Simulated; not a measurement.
Al₃Ni₂: moving Al off its site

Al₃Ni₂, P-3m1, a = 4.043 Å, c = 4.905 Å. The program: PBE, PAW, 420 eV, Γ-centred 15×15×10 mesh on 5 atoms, Gaussian smearing 0.15 eV; no spin polarisation.

```yaml
crystal:
  lattice:
    - [4.04274, 0.00000, 0.00000]
    - [-2.02137, 3.50112, 0.00000]
    - [0.00000, 0.00000, 4.90537]
  atoms:
    - { symbol: Al, position: [0.00000, 0.00000, 0.00000] }
    - { symbol: Al, position: [0.33333, 0.66667, 0.64762] }
    - { symbol: Al, position: [0.66667, 0.33333, 0.35238] }
    - { symbol: Ni, position: [0.33333, 0.66667, 0.14658] }
    - { symbol: Ni, position: [0.66667, 0.33333, 0.85342] }
```

Atom 2 (Al) moves by x along the unit vector (0.000, 0.000, 1.000), with its periodic images; all else is held. y is the free energy of the cell over the start, F the force along the path summed over the moved atoms.

| x (Å) | y (meV) | F (eV/Å) |
| --- | --- | --- |
| -0.100 | 52.71 | 1.07 |
| -0.060 | 18.70 | 0.63 |
| -0.020 | 1.96 | 0.20 |
| 0.000 | 0.00 | -0.01 |
| 0.040 | 8.91 | -0.44 |
| 0.080 | ? | ? |
| 0.100 | 54.70 | -1.09 |

**Question.** Fit y = c2 x² + c3 x³ + c4 x⁴ to the energies of the other rows, give the force constant, and predict energy and force of the missing row.

**Answer.** Least squares on the rows shown. y = 5277.3 x² + 1028.8 x³ + 9241.2 x⁴. The force constant is 2 c2 = 10.6 eV/Å² (for all images moving together, not for a lone atom). The force −dy/dx at the missing row is -0.88 eV/Å (computed -0.87). At x = 0.080 the fit asked for gives 34.68 meV. The run gave 35.06 meV, so the fit is 0.38 meV too low, within twice the rms miss on the fitted rows (0.20 meV).

Timing: 7 of the runs behind this (PBE single point; inputs of 5 atoms) took 24 to 42 s of wall time each (median 40 s), on one thread (processor not recorded). The program was a development build.
